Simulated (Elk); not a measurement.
## Density of states of LuAl3

```cif
data_structure
_symmetry_space_group_name_H-M 'P 1'
_symmetry_Int_Tables_number 1
_cell_length_a 4.1685
_cell_length_b 4.1685
_cell_length_c 4.1685
_cell_angle_alpha 90.000
_cell_angle_beta 90.000
_cell_angle_gamma 90.000
_cell_volume 72.44
loop_
_atom_site_label
_atom_site_type_symbol
_atom_site_fract_x
_atom_site_fract_y
_atom_site_fract_z
_atom_site_occupancy
Lu1 Lu 0.00000 0.00000 0.00000 1
Al1 Al 0.00000 0.50000 0.50000 1
Al2 Al 0.50000 0.50000 0.00000 1
Al3 Al 0.50000 0.00000 0.50000 1
```

The runs use the primitive cell with vectors (4.169, 0.000, 0.000), (0.000, 4.169, 0.000), (0.000, 0.000, 4.169) Å, to which the k mesh refers.

The cell is the one relaxed in the Materials Project (mp-2805), not relaxed further here; entries there can be hypothetical.

No spin–orbit coupling, which matters for the heavy atoms here.

Computed with DFT, PBE, all-electron APW+lo, Dirac cores, scalar-relativistic bands in Elk 11.2.3 with local patches.

Sampling and basis: a Γ-centred 7×7×7 k mesh, Fermi–Dirac smearing of 0.0272 eV, R·Kmax = 8 on the mean sphere radius, lmax = 10, no spin polarisation; Elk's stock basis has no local orbital for empty d or f shells, so empty levels can lie too high; no run of a second program bears this one out, and levels, gaps and moments can depend on Elk's basis and start.

(1) Where is the centre of the filled Lu f states between -15 eV and the top of the filled states?

(2) Tabulate the density of states.

## Answers

(1) -4.41 eV from the Fermi level.

(2) States per eV and cell, averaged over 0.6 eV, from -5.5 to 3.5 eV, with energies (bin centres) from the Fermi level; empty bins are left out. The partial columns, the largest 5 alone, are parts inside the muffin-tin spheres by angular momentum, or the part between the spheres (interstitial), summed over atoms of an element.
| E (eV) | total | Lu f | interstitial | Lu d | Al p | Al s |
| --- | --- | --- | --- | --- | --- | --- |
| -5.3 | 1.55 | 0.14 | 0.77 | 0.06 | 0.12 | 0.35 |
| -4.8 | 11.72 | 10.17 | 0.85 | 0.08 | 0.12 | 0.41 |
| -4.2 | 14.72 | 13.45 | 0.70 | 0.09 | 0.12 | 0.28 |
| -3.6 | 1.40 | 0.18 | 0.66 | 0.11 | 0.17 | 0.19 |
| -3.0 | 1.58 | 0.05 | 0.85 | 0.15 | 0.26 | 0.16 |
| -2.4 | 1.78 | 0.02 | 0.99 | 0.18 | 0.36 | 0.09 |
| -1.9 | 2.75 | 0.02 | 1.52 | 0.40 | 0.60 | 0.06 |
| -1.3 | 2.24 | 0.02 | 1.20 | 0.40 | 0.47 | 0.04 |
| -0.7 | 1.22 | 0.01 | 0.62 | 0.25 | 0.23 | 0.04 |
| -0.1 | 1.43 | 0.02 | 0.71 | 0.27 | 0.23 | 0.09 |
| 0.5 | 1.04 | 0.02 | 0.52 | 0.17 | 0.15 | 0.11 |
| 1.0 | 2.21 | 0.03 | 1.09 | 0.47 | 0.33 | 0.11 |
| 1.6 | 2.00 | 0.03 | 0.99 | 0.34 | 0.30 | 0.13 |
| 2.2 | 1.99 | 0.02 | 0.90 | 0.43 | 0.18 | 0.13 |
| 2.8 | 2.49 | 0.03 | 1.09 | 0.72 | 0.25 | 0.15 |
| 3.3 | 2.93 | 0.03 | 1.25 | 0.90 | 0.31 | 0.13 |

The Elk run behind this (4 atoms in its input) needed 84 s of wall time on one thread (processor not recorded). Command: `OMP_NUM_THREADS=1 elk`.
